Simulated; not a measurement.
Input and command of a plane-wave DFT calculation:

```yaml
crystal:
  lattice:
    - [-2.1, 2.1, 4.0]
    - [2.1, -2.1, 4.0]
    - [2.1, 2.1, -4.0]
  atoms:
    - { symbol: Mo, position: [0.258, 0.258, 0.0], spin: 2.5 }
    - { symbol: Mo, position: [0.008, 0.508, 0.5], spin: 2.5 }
    - { symbol: Mo, position: [0.492, 0.992, 0.5], spin: 2.5 }
    - { symbol: Mo, position: [0.742, 0.742, 0.0], spin: 2.5 }
    - { symbol: "N", position: [0.0, 0.0, 0.0] }
    - { symbol: "N", position: [0.75, 0.25, 0.5] }
basis:
  ecutwfc: 420
kpoints:
  mp_grid: { grid: [12, 12, 12] }
hamiltonian:
  xc: pbe
scf:
  occupations: { method: gaussian, width: 0.1 }
  lower_state_search: "off"
output:
  forces: true
  stress: true
  eigenvalues: true
  populations: true
magnetization:
  spin_polarized: true
```

```bash
dft run input.yaml --threads 1 --pin off --max-ram 2560MiB --backend cpu --events-out ev --progress --plain --runs-dir out
```

Processor: Arm Neoverse V1, 1 thread, on a host shared with other jobs.

Problem. Estimate time, memory and problem size.

Solution. About 2.1 min on 1 thread of Arm Neoverse V1, with other jobs on the host, peak memory 0.84 GiB. It solves 46 bands at 163 k points (the mesh reduced by symmetry) with about 1345 plane waves, in 15 SCF iterations.
